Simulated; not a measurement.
# ZrGa3: further runs on the relaxed cell

An exercise on one series of results from a longer session: the logs are not shown, and one member is left open.

Computed with an electronic-structure code (DFT PBE, scalar-relativistic, plane waves, PAW, unless a step's input says otherwise).

1 further run of the same task is left out (set aside as unsound or not needed).

## The starting structure

It takes space group I4/mmm (No. 139, tetragonal). Conventional cell: a = 3.917 Å, b = 3.917 Å, c = 9.180 Å, α = 90.00°, β = 90.00°, γ = 90.00°. Zr (site symmetry 4/mmm) has 12 Ga at 2.77 to 3.02 Å as nearest neighbours. Ga (site symmetry 4/mmm) is surrounded by 4 Zr at 2.77 Å and 8 Ga at 3.02 Å. Ga (site symmetry -4m2) is surrounded by 8 Ga at 2.77 to 3.02 Å and 4 Zr at 3.02 Å.

Structure file:

```cif
data_structure
_symmetry_space_group_name_H-M 'P 1'
_symmetry_Int_Tables_number 1
_cell_length_a 5.3609
_cell_length_b 5.3609
_cell_length_c 5.3609
_cell_angle_alpha 137.147
_cell_angle_beta 137.147
_cell_angle_gamma 62.212
_cell_volume 70.42
loop_
_atom_site_label
_atom_site_type_symbol
_atom_site_fract_x
_atom_site_fract_y
_atom_site_fract_z
_atom_site_occupancy
Zr1 Zr 0.00000 0.00000 0.00000 1
Ga1 Ga 0.50000 0.50000 0.00000 1
Ga2 Ga 0.75000 0.25000 0.50000 1
Ga3 Ga 0.25000 0.75000 0.50000 1
```

This cell was relaxed beforehand with the same method: volume 17.60 Å³/atom, gap on the mesh none (metal).

Set-up of the first run:

input.yaml reads:

```yaml
crystal:
  lattice:
    - [-1.9583753791, 1.9583753791, 4.5900314284]
    - [1.9583753791, -1.9583753791, 4.5900314284]
    - [1.9583753791, 1.9583753791, -4.5900314284]
  atoms:
    - { symbol: Zr, position: [0.0, 0.0, 0.0] }
    - { symbol: Ga, position: [0.5, 0.5, 0.0] }
    - { symbol: Ga, position: [0.75, 0.25, 0.5] }
    - { symbol: Ga, position: [0.25, 0.75, 0.5] }
basis:
  ecutwfc: 420
kpoints:
  mp_grid: { grid: [14, 14, 14] }
  band_path:
    path:
      - [[0.0, 0.0, 0.0], [0.0, 0.0, 0.5], [0.25, 0.25, 0.25], [0.0, 0.5, 0.0], [0.0, 0.0, 0.0], [0.5, 0.5, -0.5], [0.29550934, 0.70449066, -0.29550934]]
      - [[-0.29550934, 0.29550934, 0.29550934], [0.0, 0.0, 0.0]]
      - [[0.0, 0.0, 0.5], [-0.09101869, 0.09101869, 0.5]]
      - [[0.5, 0.5, -0.09101869], [0.5, 0.5, -0.5]]
    npoints: 14
hamiltonian:
  xc: pbe
scf:
  occupations: { method: gaussian, width: 0.1 }
  n_extra_bands: 10
output:
  forces: true
  stress: true
  eigenvalues: true
  populations: true
  dos: { projected: true, de: 0.02, nscf_kmesh: { grid: [21, 21, 21] } }
  bader: true
  write_density: true
  write_potential: true
  elf: true
  volumetric_format: npy
```

Command:

```bash
> dft run input.yaml --threads 1 --pin off --max-ram 2560MiB --backend cpu --events-out ev --progress --plain --runs-dir out
```

Steps of the session up to this table: Bands, states and charges; Back to the database's cell; The cell scaled to 0.97 of its volume; Point at V/V0 = 1.03; Point at V/V0 = 0.94; The cell scaled to 1.06 of its volume; The cell scaled to 0.91 of its volume; The cell scaled to 1.10 of its volume; Volume × 0.88.

One table of the session follows, with a row left open; its other results are not shown here.

It belongs to the step «Fit of the equation of state». 

```
volume (Å³/atom)  energy above the lowest point (meV/atom)  pressure (GPa)
          15.491                                      97.8           16.71
          16.019                                      51.7           11.42
          16.548                                      21.6            6.95
          17.076                                       5.1            3.18
          17.604                                       0.0            0.00
          18.132                                         ?               ?
          18.660                                      17.3           -4.97
          19.364                                      44.9           -7.45
```

Q: Estimate the row for volume (Å³/atom) = 18.132 from the others.

Worked estimate for «energy above the lowest point (meV/atom)». A straight line through the neighbours (17.604, 0.0) and (18.660, 17.3) gives 0.0 + (17.3 − 0.0) × (18.132 − 17.604) / (18.660 − 17.604) = 8.7; a parabola fitted to 4 rows on both sides gives 4.7.

**Answer.** energy above the lowest point (meV/atom): 4.6; pressure (GPa): -2.69. In «energy above the lowest point (meV/atom)» the line misses by +4.1 and the parabola by +0.1.

Wall times with 4 atoms in the input, where recorded: PBE single point (2 runs), 18 to 75 s each; PBE fixed-volume relaxation (7 runs), 54 to 71 s each; PBE cell relaxation, 2.1 min. They ran on one thread of Intel Xeon 6975P-C (Granite Rapids). Each time covers all that its run computed. The hosts were shared, so the times are rough. The program was a development build.
